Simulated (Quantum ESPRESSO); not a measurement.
# CrBr2 (C2/m) in Quantum ESPRESSO: a series of runs

Runs on CrBr2. Level: LDA. Tasks: single point, equation of state.

Everything below comes from runs of Quantum ESPRESSO 7.5. Logs are shortened: lines on timing, memory, paths and dates and some standing lists are left out, and cuts for length are marked.

**1. The structure**

It takes space group C2/m (No. 12, monoclinic). Conventional cell: a = 7.489 Å, b = 3.662 Å, c = 6.507 Å, α = 90.00°, β = 96.41°, γ = 90.00°. Br (site symmetry m) is surrounded by 2 Cr at 2.55 Å. Cr (site symmetry 2/m) is surrounded by 4 Br at 2.55 Å.

The cell is a database's computed one.

**2. Single point, LDA, collinear spin, ferromagnetic start, 27.78 Å³/atom**

Contents of pw.in:

```
&CONTROL
  calculation = 'scf'
  prefix = 'pwscf'
  outdir = './tmp'
  pseudo_dir = './pseudo'
  tstress = .true.
  disk_io = 'nowf'
/
&SYSTEM
  ibrav = 0
  nat = 3
  ntyp = 2
  ecutwfc = 45
  ecutrho = 360
  nbnd = 24
  occupations = 'smearing'
  smearing = 'fd'
  degauss = 0.00367493
  nspin = 2
  starting_magnetization(1) = 0
  starting_magnetization(2) = 0.2143
/
&ELECTRONS
  conv_thr = 6d-10
  electron_maxstep = 120
  mixing_beta = 0.3
/
ATOMIC_SPECIES
Br    79.9040 br_lda_v1.4.uspp.F.UPF
Cr    51.9961 cr_lda_v1.5.uspp.F.UPF
CELL_PARAMETERS angstrom
   3.6682257341   -1.7936760423    0.0000000000
   3.6682257341    1.7936760423    0.0000000000
  -0.7120092244    0.0000000000    6.3339508813
ATOMIC_POSITIONS crystal
Br     0.3542260000    0.3542260000    0.7667720000
Br     0.6457740000    0.6457740000    0.2332280000
Cr     0.0000000000    0.0000000000    0.0000000000
K_POINTS automatic
7 7 3 0 0 0
```

Potentials or basis: GBRV 1.5 LDA.

Launch:

```sh
> OMP_NUM_THREADS=1 mpirun -n 2 pw.x -nk 2 -in pw.in > pw.out
```

pw.out:

```text
This program is part of the open-source Quantum ESPRESSO suite
     for quantum simulation of materials; please cite
         "P. Giannozzi et al., J. Phys.:Condens. Matter 21 395502 (2009);
         "P. Giannozzi et al., J. Phys.:Condens. Matter 29 465901 (2017);
         "P. Giannozzi et al., J. Chem. Phys. 152 154105 (2020);
     in publications or presentations arising from this work. More details at

     Message from routine setup:
     using ibrav=0 with symmetry is DISCOURAGED, use correct ibrav instead

     K-points division:     npool     =       2
     Subspace diagonalization in iterative solution of the eigenvalue problem:
     a serial algorithm will be used

     G-vector sticks info
     --------------------
     sticks:   dense  smooth     PW     G-vecs:    dense   smooth      PW
     Sum        1353     679    217                64921    22979    4055

     Using Slab Decomposition

     bravais-lattice index     =            0
     lattice parameter (alat)  =       7.7163  a.u.
     unit-cell volume          =     562.4726 (a.u.)^3
     number of atoms/cell      =            3
     number of atomic types    =            2
     number of electrons       =        28.00
     number of Kohn-Sham states=           24
     kinetic-energy cutoff     =      45.0000  Ry
     charge density cutoff     =     360.0000  Ry
     scf convergence threshold =      6.0E-10
     mixing beta               =       0.3000
     number of iterations used =            8  plain     mixing
     Exchange-correlation=  SLA  PZ   NOGX NOGC
                           (   1   1   0   0   0   0   0)

     celldm(1)=   7.716276  celldm(2)=   0.000000  celldm(3)=   0.000000
     celldm(4)=   0.000000  celldm(5)=   0.000000  celldm(6)=   0.000000

     crystal axes: (cart. coord. in units of alat)
               a(1) = (   0.898353  -0.439274   0.000000 )
               a(2) = (   0.898353   0.439274   0.000000 )
               a(3) = (  -0.174372   0.000000   1.551193 )

     reciprocal axes: (cart. coord. in units 2 pi/alat)
               b(1) = (  0.556574 -1.138243  0.062565 )
               b(2) = (  0.556574  1.138243  0.062565 )
               b(3) = ( -0.000000  0.000000  0.644665 )

     PseudoPot. # 1 for Br read from file:
     br_lda_v1.4.uspp.F.UPF
     Pseudo is Ultrasoft + core correction, Zval =  7.0
     Generated by new atomic code, or converted to UPF format
     Using radial grid of  879 points,  6 beta functions with:
                l(1) =   0
                l(2) =   0
                l(3) =   1
                l(4) =   1
                l(5) =   2
                l(6) =   2
     Q(r) pseudized with  8 coefficients,  rinner =    1.100   1.100   1.100
                                                       1.100   1.100

     PseudoPot. # 2 for Cr read from file:
     cr_lda_v1.5.uspp.F.UPF
     Pseudo is Ultrasoft + core correction, Zval = 14.0
     Generated by new atomic code, or converted to UPF format
     Using radial grid of  857 points,  6 beta functions with:
                l(1) =   0
                l(2) =   0
                l(3) =   1
                l(4) =   1
                l(5) =   2
                l(6) =   2
     Q(r) pseudized with  8 coefficients,  rinner =    0.950   0.950   0.950
                                                       0.950   0.950

     atomic species   valence    mass     pseudopotential
     Br                7.00    79.90400     Br( 1.00)
     Cr               14.00    51.99610     Cr( 1.00)

     Starting magnetic structure
     atomic species   magnetization
     Br              0.000
     Cr              0.214

      4 Sym. Ops., with inversion, found

   Cartesian axes

     site n.     atom                  positions (alat units)
         1        Br     tau(   1) = (   0.5027366   0.0000000   1.1894113  )
         2        Br     tau(   2) = (   1.1195980  -0.0000000   0.3617816  )
         3        Cr     tau(   3) = (   0.0000000   0.0000000   0.0000000  )

     number of k points=    44  Fermi-Dirac smearing, width (Ry)=  0.0037
                       cart. coord. in units 2pi/alat
        k(    1) = (   0.0000000   0.0000000   0.0000000), wk =   0.0068027
        k(    2) = (   0.0000000   0.0000000   0.2148884), wk =   0.0136054
        k(    3) = (   0.0795106   0.1626061   0.0089379), wk =   0.0272109
        k(    4) = (   0.0795106   0.1626061   0.2238263), wk =   0.0272109
        k(    5) = (   0.0795106   0.1626061  -0.2059505), wk =   0.0272109
        k(    6) = (   0.1590211   0.3252122   0.0178758), wk =   0.0272109
[... 36 lines left out ...]
        k(   43) = (  -0.0000000  -0.9756366  -0.0000000), wk =   0.0136054
        k(   44) = (  -0.0000000  -0.9756366   0.2148884), wk =   0.0272109

     Dense  grid:    64921 G-vectors     FFT dimensions: (  48,  48,  75)

     Smooth grid:    22979 G-vectors     FFT dimensions: (  36,  36,  54)

     Check: negative core charge=   -0.000003
[... 30 lines left out ...]
[... 109 lines left out ...]
     iteration # 11     ecut=    45.00 Ry     beta= 0.30
     Davidson diagonalization with overlap
     ethr =  7.09E-12,  avg # of iterations =  2.2

     negative rho (up, down):  0.000E+00 4.280E-03

     Magnetic moment per site  (integrated on atomic sphere of radius R)
     atom   1 (R=0.252)  charge=  4.7004  magn= -0.0001
     atom   2 (R=0.252)  charge=  4.7004  magn= -0.0001
     atom   3 (R=0.252)  charge= 12.0688  magn=  3.4260

     End of self-consistent calculation

 ------ SPIN UP ------------

          k = 0.0000 0.0000 0.0000 (  2875 PWs)   bands (ev):

   -66.8756 -38.7087 -38.7081 -38.3354 -11.1569 -10.4627  -0.7758   0.9543
     1.1510   2.5905   2.6157   2.6869   3.6424   4.0735   4.1870   5.0789
     6.1356   7.5906   8.6415  11.5176  13.5405  14.0546  14.4103  14.9463

          k = 0.0000 0.0000 0.2149 (  2876 PWs)   bands (ev):

   -66.8756 -38.7087 -38.7081 -38.3354 -11.0844 -10.5552  -0.3592   0.9755
     1.1758   1.8199   2.5359   2.5625   3.6986   4.0724   4.2006   5.1476
     6.2088   8.5152   8.8480  11.3218  12.6237  13.7810  13.8306  14.4337
[... 205 lines left out ...]
          k =-0.0795-0.8130-0.2238 (  2859 PWs)   bands (ev):

   -66.8751 -38.7189 -38.7070 -38.3367 -10.5575 -10.3717  -0.1799  -0.0450
     0.2416   0.7662   1.5549   1.7107   4.1599   4.2802   4.3830   5.0228
     5.9097  10.3377  10.5197  11.1428  11.7831  13.2914  13.4158  14.3731

          k = 0.0000-0.6504-0.0000 (  2865 PWs)   bands (ev):

   -66.8748 -38.7243 -38.7059 -38.3359 -10.4422 -10.3334  -0.7858   0.1155
     0.5933   1.1392   1.2019   1.5732   4.0248   4.2233   4.5851   4.8530
     5.9175   9.4012  10.5585  11.3111  12.0925  12.6677  13.5854  14.1995

          k = 0.0000-0.6504 0.2149 (  2858 PWs)   bands (ev):

   -66.8748 -38.7243 -38.7059 -38.3359 -10.4372 -10.3374  -0.7471   0.0275
     0.4986   0.9873   1.2312   1.8560   4.0315   4.2162   4.5080   4.9385
     6.1132   9.6879  10.1263  11.4837  11.8424  12.7472  13.4629  13.7352

          k = 0.4771 0.0000 0.0536 (  2868 PWs)   bands (ev):

   -66.8755 -38.7093 -38.7087 -38.3378 -10.7462 -10.5085  -0.5426   0.2360
     0.9422   1.0176   1.5829   2.0799   3.6541   4.2967   4.5057   5.1386
     6.2031  10.0117  10.1728  11.5649  11.8761  13.2215  13.5998  13.8871
[... 19 lines left out ...]
          k =-0.0000-0.9756 0.2149 (  2876 PWs)   bands (ev):

   -66.8754 -38.7123 -38.7082 -38.3376 -10.6830 -10.4481  -0.6479   0.0278
     0.8253   1.1731   1.4841   1.9854   3.9430   4.3255   4.4422   5.1719
     5.8253   9.5800  10.1021  12.0851  12.3325  12.8550  13.5499  14.5169

 ------ SPIN DOWN ----------

          k = 0.0000 0.0000 0.0000 (  2875 PWs)   bands (ev):

   -63.2034 -35.3251 -35.3169 -34.3953 -11.0776 -10.4197  -0.4524   1.5969
     1.6723   2.6718   2.7023   2.7512   6.3345   6.7107   7.1023   7.5682
     7.9199   8.5933   9.1427  12.0595  14.0757  14.6374  14.9677  15.7026

          k = 0.0000 0.0000 0.2149 (  2876 PWs)   bands (ev):

   -63.2034 -35.3251 -35.3169 -34.3953 -11.0038 -10.5122   0.0023   1.6297
     1.6989   1.9103   2.6214   2.6469   6.3671   6.8650   7.1004   7.6814
     7.9988   9.1104   9.6487  11.9074  12.9006  14.3273  14.3617  15.1451
[... 205 lines left out ...]
          k =-0.0795-0.8130-0.2238 (  2859 PWs)   bands (ev):

   -63.2027 -35.3386 -35.3152 -34.3971 -10.5048 -10.3268   0.1237   0.2474
     0.5621   1.0627   1.8817   2.0271   6.9942   7.1817   7.4247   7.8385
     7.9846  10.9966  11.1315  11.7495  12.1189  13.5305  13.8348  14.8314

          k = 0.0000-0.6504-0.0000 (  2865 PWs)   bands (ev):

   -63.2024 -35.3457 -35.3137 -34.3960 -10.3942 -10.2888  -0.4315   0.3438
     0.7988   1.4588   1.6194   1.8177   6.9129   7.3018   7.3513   7.7658
     7.9384  10.1862  11.2199  11.7979  12.5464  13.0021  14.2584  14.5540

          k = 0.0000-0.6504 0.2149 (  2858 PWs)   bands (ev):

   -63.2024 -35.3457 -35.3137 -34.3960 -10.3895 -10.2926  -0.3937   0.2299
     0.7095   1.2783   1.6934   2.1521   6.9578   7.2781   7.3092   7.8318
     8.1317  10.4035  10.7402  11.8981  12.2150  13.1188  13.8326  14.4280

          k = 0.4771 0.0000 0.0536 (  2868 PWs)   bands (ev):

   -63.2033 -35.3258 -35.3178 -34.3986 -10.6822 -10.4643  -0.1601   0.4782
     1.2252   1.6611   1.7589   2.1971   6.1513   7.4907   7.6688   8.0256
     8.0816  10.5447  10.9227  11.8213  12.4226  13.7423  13.9081  14.4085
[... 19 lines left out ...]
          k =-0.0000-0.9756 0.2149 (  2876 PWs)   bands (ev):

   -63.2031 -35.3298 -35.3171 -34.3983 -10.6241 -10.4030  -0.3124   0.2762
     1.3428   1.4515   1.8483   2.1227   6.4840   7.4137   7.5830   7.7327
     8.1158  10.0158  10.7497  12.5770  12.7470  13.3236  14.1501  14.9183

     the Fermi energy is     5.3843 ev

!    total energy              =    -268.69040311 Ry
     estimated scf accuracy    <          1.1E-10 Ry
     smearing contrib. (-TS)   =      -0.00009931 Ry
     internal energy E=F+TS    =    -268.69030380 Ry

     The total energy is F=E-TS. E is the sum of the following terms:
     one-electron contribution =    -170.64803861 Ry
     hartree contribution      =      93.23771234 Ry
     xc contribution           =     -73.98237727 Ry
     ewald contribution        =    -117.29760026 Ry

     total magnetization       =     4.00 Bohr mag/cell
     absolute magnetization    =     4.14 Bohr mag/cell

     convergence has been achieved in  11 iterations

     Computing stress (Cartesian axis) and pressure

     negative rho (up, down):  0.000E+00 4.280E-03
          total   stress  (Ry/bohr**3)                   (kbar)     P=      -20.28
  -0.00014778   0.00000000   0.00000284          -21.74        0.00        0.42
  -0.00000000  -0.00014472   0.00000000           -0.00      -21.29        0.00
   0.00000284  -0.00000000  -0.00012106            0.42       -0.00      -17.81

=------------------------------------------------------------------------------=
   JOB DONE.
=------------------------------------------------------------------------------=
```

Wall time 94 s (2 MPI ranks of Intel Xeon Platinum 8259CL at 2.50GHz (Skylake/Cascade Lake), shared host); peak memory 0.48 GiB.

What came out:

* Free energy: -3655.7192 eV
* Pressure: -2.0 GPa
* Band gap on the k mesh: 0.33 eV, indirect (least direct gap 0.56 eV)
* Net moment: 4.00 μB per cell
* Absolute moment: 4.14 μB per cell
* Site moments: Br -0.00; Cr +3.43 μB
* Valence electrons inside the program's atomic spheres: Br 4.70; Cr 12.07

Caveat: an odd mesh through Γ misses points on the zone boundary, where band edges often lie.

**3. Single point, LDA, collinear spin, ferromagnetic start, 28.37 Å³/atom**

pw.in: that of step 2 with these lines changed.

```diff
@@ -31,5 +31,5 @@
 CELL_PARAMETERS angstrom
-   3.6682257341   -1.7936760423    0.0000000000
-   3.6682257341    1.7936760423    0.0000000000
-  -0.7120092244    0.0000000000    6.3339508813
+   3.6940591609   -1.8063079799    0.0000000000
+   3.6940591609    1.8063079799    0.0000000000
+  -0.7170235390    0.0000000000    6.3785576389
 ATOMIC_POSITIONS crystal
```

Potentials or basis: GBRV 1.5 LDA.

Launch:

```sh
> OMP_NUM_THREADS=1 mpirun -n 2 pw.x -nk 2 -in pw.in > pw.out
```

It took 1.7 min on 2 MPI ranks of Intel Xeon Platinum 8259CL at 2.50GHz (Skylake/Cascade Lake), shared host; peak memory 0.48 GiB.

The run converged. Its results:

```yaml
Free_energy: -3655.6926 eV
Pressure: -2.8 GPa
Band_gap_on_the_k_mesh: 0.33 eV, indirect (least direct gap 0.55 eV)
Net_moment: 4.00 μB per cell
Absolute_moment: 4.15 μB per cell
Site_moments: Br -0.00; Cr +3.45 μB
Valence_electrons_inside_the_program's_atomic_spheres: Br 4.74; Cr 12.08
```

Caveat: an odd mesh through Γ misses points on the zone boundary, where band edges often lie.

**4. Single point, LDA, collinear spin, ferromagnetic start, 28.97 Å³/atom**

pw.in: that of step 3 with these lines changed.

```diff
@@ -31,5 +31,5 @@
 CELL_PARAMETERS angstrom
-   3.6940591609   -1.8063079799    0.0000000000
-   3.6940591609    1.8063079799    0.0000000000
-  -0.7170235390    0.0000000000    6.3785576389
+   3.7195362360   -1.8187656700    0.0000000000
+   3.7195362360    1.8187656700    0.0000000000
+  -0.7219686852    0.0000000000    6.4225490817
 ATOMIC_POSITIONS crystal
```

Launch:

```sh
> OMP_NUM_THREADS=1 mpirun -n 2 pw.x -nk 2 -in pw.in > pw.out
```

It took 93 s on 2 MPI ranks of Intel Xeon Platinum 8259CL at 2.50GHz (Skylake/Cascade Lake), shared host; peak memory 0.48 GiB.

Results (log left out):

```
Free energy                                           : -3655.6578 eV
Pressure                                              : -3.5 GPa
Band gap on the k mesh                                : 0.32 eV, indirect (least direct gap 0.54 eV)
Net moment                                            : 4.00 μB per cell
Absolute moment                                       : 4.16 μB per cell
Site moments                                          : Br -0.01; Cr +3.47 μB
Valence electrons inside the program's atomic spheres : Br 4.79; Cr 12.10
```

Caveat: an odd mesh through Γ misses points on the zone boundary, where band edges often lie.

**5. Single point, LDA, collinear spin, ferromagnetic start, 29.56 Å³/atom**

pw.in: that of step 4 with these lines changed.

```diff
@@ -31,5 +31,5 @@
 CELL_PARAMETERS angstrom
-   3.7195362360   -1.8187656700    0.0000000000
-   3.7195362360    1.8187656700    0.0000000000
-  -0.7219686852    0.0000000000    6.4225490817
+   3.7446690000   -1.8310550000    0.0000000000
+   3.7446690000    1.8310550000    0.0000000000
+  -0.7268470000    0.0000000000    6.4659460000
 ATOMIC_POSITIONS crystal
```

Launch:

```sh
> OMP_NUM_THREADS=1 mpirun -n 2 pw.x -nk 2 -in pw.in > pw.out
```

It took 1.7 min on 2 MPI ranks of Intel Xeon Platinum 8259CL at 2.50GHz (Skylake/Cascade Lake), shared host; peak memory 0.5 GiB.

The run converged. Its results:

| Item | Value |
| --- | --- |
| Free energy | -3655.6157 eV |
| Pressure | -4.1 GPa |
| Band gap on the k mesh | 0.32 eV, indirect (least direct gap 0.53 eV) |
| Net moment | 4.00 μB per cell |
| Absolute moment | 4.17 μB per cell |
| Site moments | Br -0.01; Cr +3.49 μB |
| Valence electrons inside the program's atomic spheres | Br 4.83; Cr 12.11 |

Caveat: an odd mesh through Γ misses points on the zone boundary, where band edges often lie.

**6. Single point, LDA, collinear spin, ferromagnetic start, 30.15 Å³/atom**

pw.in: that of step 5 with these lines changed.

```diff
@@ -31,5 +31,5 @@
 CELL_PARAMETERS angstrom
-   3.7446690000   -1.8310550000    0.0000000000
-   3.7446690000    1.8310550000    0.0000000000
-  -0.7268470000    0.0000000000    6.4659460000
+   3.7694688552   -1.8431815455    0.0000000000
+   3.7694688552    1.8431815455    0.0000000000
+  -0.7316606966    0.0000000000    6.5087680824
 ATOMIC_POSITIONS crystal
```

Potentials or basis: GBRV 1.5 LDA.

Launch:

```sh
> OMP_NUM_THREADS=1 mpirun -n 2 pw.x -nk 2 -in pw.in > pw.out
```

Run time: 1.7 min. Hardware: 2 MPI ranks of Intel Xeon Platinum 8259CL at 2.50GHz (Skylake/Cascade Lake), shared host; peak memory 0.5 GiB.

Results (log left out):

* Free energy: -3655.5672 eV
* Pressure: -4.7 GPa
* Band gap on the k mesh: 0.32 eV, indirect (least direct gap 0.52 eV)
* Net moment: 4.00 μB per cell
* Absolute moment: 4.18 μB per cell
* Site moments: Br -0.02; Cr +3.51 μB
* Valence electrons inside the program's atomic spheres: Br 4.87; Cr 12.12

Caveat: an odd mesh through Γ misses points on the zone boundary, where band edges often lie.

**7. Single point, LDA, collinear spin, ferromagnetic start, 30.74 Å³/atom**

pw.in: that of step 6 with these lines changed.

```diff
@@ -31,5 +31,5 @@
 CELL_PARAMETERS angstrom
-   3.7694688552   -1.8431815455    0.0000000000
-   3.7694688552    1.8431815455    0.0000000000
-  -0.7316606966    0.0000000000    6.5087680824
+   3.7939466115   -1.8551505922    0.0000000000
+   3.7939466115    1.8551505922    0.0000000000
+  -0.7364118732    0.0000000000    6.5510339945
 ATOMIC_POSITIONS crystal
```

Launch:

```sh
> OMP_NUM_THREADS=1 mpirun -n 2 pw.x -nk 2 -in pw.in > pw.out
```

It took 1.7 min on 2 MPI ranks of Intel Xeon Platinum 8259CL at 2.50GHz (Skylake/Cascade Lake), shared host; peak memory 0.52 GiB.

Results (log left out):

```yaml
Free_energy: -3655.5130 eV
Pressure: -5.2 GPa
Band_gap_on_the_k_mesh: 0.32 eV, indirect (least direct gap 0.51 eV)
Net_moment: 4.00 μB per cell
Absolute_moment: 4.20 μB per cell
Site_moments: Br -0.02; Cr +3.53 μB
Valence_electrons_inside_the_program's_atomic_spheres: Br 4.91; Cr 12.14
```

Caveat: an odd mesh through Γ misses points on the zone boundary, where band edges often lie.

**8. Single point, LDA, collinear spin, ferromagnetic start, 31.33 Å³/atom**

pw.in: that of step 7 with these lines changed.

```diff
@@ -31,5 +31,5 @@
 CELL_PARAMETERS angstrom
-   3.7939466115   -1.8551505922    0.0000000000
-   3.7939466115    1.8551505922    0.0000000000
-  -0.7364118732    0.0000000000    6.5510339945
+   3.8181125281   -1.8669671566    0.0000000000
+   3.8181125281    1.8669671566    0.0000000000
+  -0.7411025211    0.0000000000    6.5927614507
 ATOMIC_POSITIONS crystal
```

Launch:

```sh
> OMP_NUM_THREADS=1 mpirun -n 2 pw.x -nk 2 -in pw.in > pw.out
```

Wall time 1.8 min (2 MPI ranks of Intel Xeon Platinum 8259CL at 2.50GHz (Skylake/Cascade Lake), shared host); peak memory 0.52 GiB.

The run converged. Its results:

```yaml
Free_energy: -3655.4539 eV
Pressure: -5.6 GPa
Band_gap_on_the_k_mesh: 0.32 eV, indirect (least direct gap 0.50 eV)
Net_moment: 4.00 μB per cell
Absolute_moment: 4.21 μB per cell
Site_moments: Br -0.02; Cr +3.55 μB
Valence_electrons_inside_the_program's_atomic_spheres: Br 4.95; Cr 12.15
```

Caveat: an odd mesh through Γ misses points on the zone boundary, where band edges often lie.

**9. Equation of state, LDA, collinear spin, ferromagnetic start**

Potentials or basis: GBRV 1.5 LDA.

No new run: the results of the series are fitted here.

What came out:

| Property | Result |
| --- | --- |
| Equilibrium volume | 26.57 Å³/atom (rough: see the caveat) |
| Bulk modulus at fixed shape and positions | 49 GPa (rough) |

Energy against volume, from the lowest point:
| volume (Å³/atom) | energy (meV/atom) |
| --- | --- |
| 27.783 | 0.00 |
| 28.374 | 8.85 |
| 28.966 | 20.45 |
| 29.557 | 34.48 |
| 30.148 | 50.65 |
| 30.739 | 68.72 |
| 31.330 | 88.42 |

Caveat: the minimum lies near or beyond the end of the volumes run; the cell was scaled at fixed shape and fractional positions, which overstates the stiffness of a crystal with free parameters, most of all of layers and chains.

**10. The reference run**

An earlier run on the cell as given: functional PBE; potentials or basis SSSP 1.3 efficiency PBE; cutoff 748 eV; density cutoff 5987 eV; k mesh 8 × 8 × 4; occupations fermi-dirac, width 0.05 eV; collinear spin, ferromagnetic start; starting moments [0.0, 0.0, 3.0] μB.

- Pressure: -0.2 GPa
- Largest force: 0.124 eV/Å
- Band gap on the k mesh: 0.50 eV, indirect (least direct gap 0.70 eV)
- Net moment: 4.00 μB per cell
- Absolute moment: 4.20 μB per cell
- Site moments: Br -0.02; Cr +3.51 μB
- Valence electrons inside the program's atomic spheres: Br 4.85; Cr 12.10
